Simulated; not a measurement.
# LaRuSi3: the cost of one run

Program: an electronic-structure code. Level of theory: DFT PBE, scalar-relativistic, plane waves, PAW. These are calculated values, not measurements.

### 1 The system as given

Symmetry: I4mm, No. 107, tetragonal system. The conventional cell has a = 4.265 Å, b = 4.265 Å, c = 9.964 Å, α = 90.00°, β = 90.00°, γ = 90.00°. La (site symmetry 4mm) is surrounded by 12 Si at 3.12 to 3.37 Å and 5 Ru at 3.39 to 3.42 Å. Around Si (site symmetry 4mm) lie 1 Ru at 2.37 Å and 4 Si at 2.65 Å and 4 La at 3.12 Å. Si (site symmetry 2mm) is surrounded by 2 Ru at 2.38 Å and 2 Si at 2.65 Å and 4 La at 3.19 to 3.37 Å. Around Ru (site symmetry 4mm) lie 5 Si at 2.37 to 2.38 Å.

Structure file:

```xyz
5
Lattice="-2.1327 2.1327 4.9822 2.1327 -2.1327 4.9822 2.1327 2.1327 -4.9822" Properties=species:S:1:pos:R:3 pbc="T T T"
La    0.0000    0.0000    9.9574
Si    0.0000    0.0000    4.1624
Si    2.1327    0.0000    2.5974
Si    0.0000    2.1327    2.5974
Ru    0.0000    0.0000    6.5332
```

### 2 Relaxing cell and atoms

The input, input.yaml:

```yaml
crystal:
  lattice:
    - [-2.13272866, 2.13272866, 4.98223261]
    - [2.13272866, -2.13272866, 4.98223261]
    - [2.13272866, 2.13272866, -4.98223261]
  atoms:
    - { symbol: La, position: [0.99929371, 0.99929371, 0.0] }
    - { symbol: Si, position: [0.41772753, 0.41772753, 0.0] }
    - { symbol: Si, position: [0.26066472, 0.76066472, 0.5] }
    - { symbol: Si, position: [0.76066472, 0.26066472, 0.5] }
    - { symbol: Ru, position: [0.65565031, 0.65565031, 0.0] }
basis:
  ecutwfc: 420
  ecutrho_ratio: 4
kpoints:
  mp_grid: { grid: [14, 14, 14] }
hamiltonian:
  xc: pbe
scf:
  occupations: { method: gaussian, width: 0.05 }
output:
  forces: true
  stress: true
  eigenvalues: true
relax:
  f_tol: 0.01
  max_steps: 60
  cell: { stress_tol: 0.04 }
```

Run with:

```sh
$ dft run input.yaml --threads 2 --pin off --max-ram 5120MiB --backend cpu --events-out ev --progress --plain --runs-dir out
```

**Question.** How long does this run take on 2 threads of Arm Neoverse V2, shared host, and how much memory does it need?

About 2.3 min, with a peak of 0.76 GiB.
